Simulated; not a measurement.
**CuPd under changes of volume**

One of the cells (13.961 Å³/atom); the others are scaled copies at fixed shape and fractional positions:

```
Pd Cu
1.0
     1.51733   -2.19697    0.00000
     1.51733    2.19697    0.00000
     0.00000    0.00000    4.18800
Pd Cu
1 1
Direct
  0.50000 0.50000 0.50000
  0.00000 0.00000 0.00000
```

The cell comes from a database or a generator and needn't be the stable form of this composition.

```yaml
Program: an electronic-structure code
Functional: PBEsol
Potentials_or_basis: all-electron LAPW, scalar-relativistic
Cutoff: 319 eV (chosen from the basis error)
Basis_error_allowed: 0.0005 eV/atom
k_mesh: 11 × 11 × 7
Occupations: fermi-dirac, width 0.05 eV
Spin: no spin polarisation
```

```tsv
volume (Å³/atom)	energy over the lowest point (meV/atom)	pressure (GPa)
13.123	0.00	1.4
13.402	0.86	-2.3
13.682	7.82	-5.6
13.961	20.13	-8.5
14.240	?	?
14.519	58.22	-13.2
14.798	82.88	-15.1
```

**Question.** What does the run at 14.240 Å³/atom give?

**Answer.** Energy over the lowest point 37.13 meV/atom; pressure -11.0 GPa.

Worked out: A Birch-Murnaghan fit of order 3 (a polynomial in V^(-2/3)) to the other rows has its minimum at 13.22 Å³/atom with B0 = V·E''(V) = 180 GPa and B' = 5.2 at fixed shape and positions, which overstates the stiffness. It gives 37.12 meV/atom at 14.240 Å³/atom, against the run's 37.13, and -dE/dV = -11.0 GPa, against -11.0.

Energies are extrapolated to zero smearing.

Cost: 7 timed runs behind this (PBEsol single point; inputs of 2 atoms) took 46 to 50 s of wall time each (median 49 s), on one thread of Arm Neoverse V1. Launch command: `dft run input.yaml --threads 1 --pin off --max-ram 3072MiB --backend cpu --events-out ev --progress --plain --runs-dir out`. The hosts were shared with other jobs. The program was a development build.
